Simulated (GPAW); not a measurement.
The system is Ru.

```
Ru
1.0
     2.70580    0.00000    0.00000
    -1.35290    2.34329    0.00000
     0.00000    0.00000    4.28190
Ru
2
Cartesian
  1.3529 0.7811 3.2114
  0.0000 1.5622 1.0705
```

| Item | Value |
| --- | --- |
| Program | GPAW 26.7.0 |
| Task | relaxation of cell and atoms |
| Functional | M06-L |
| Potentials or basis | GPAW PAW data sets (gpaw-data 1.2.1) |
| Cutoff | 600 eV |
| Basis | pw |
| k mesh | 8 × 8 × 5 |
| Occupations | fermi-dirac, width 0.05 eV |
| Spin | no spin polarisation |

At the start: pressure -8.5 GPa; volume 13.57 Å³/atom.

**Question.** How do energy, volume and symmetry change on relaxing?

**Answer.** Over 5 steps the energy falls by 8.8 meV/atom and the volume is 13.20 Å³/atom (-2.7 %); space group P6_3/mmc (No. 194, to 0.05 Å).

The path:
```
step  energy change (eV)  largest force (eV/Å)  pressure (GPa)  volume (Å³)
   1              0.0000                0.0008           -8.45        27.15
   2             -0.0145                0.0004           -3.97        26.74
   3             -0.0175                0.0007            0.23        26.38
   4             -0.0176                0.0004            0.02        26.40
   5             -0.0176                0.0006           -0.05        26.41
```

Final structure:
```
CELL_PARAMETERS angstrom
2.67875 0.00000 0.00000
-1.33938 2.31987 0.00000
0.00000 0.00000 4.24912
ATOMIC_POSITIONS crystal
Ru 0.66667 0.33333 0.75000
Ru 0.33333 0.66667 0.25000
```

Caveat: the real-space grid changes only in steps as the cell moves; the PAW data sets were made with another functional, which shifts forces and pressure a little.

The M06-L cell relaxation behind this (2 atoms in its input) needed 6.8 min on one thread of Intel Xeon Platinum 8488C (Sapphire Rapids). The host was shared, so the time is rough.
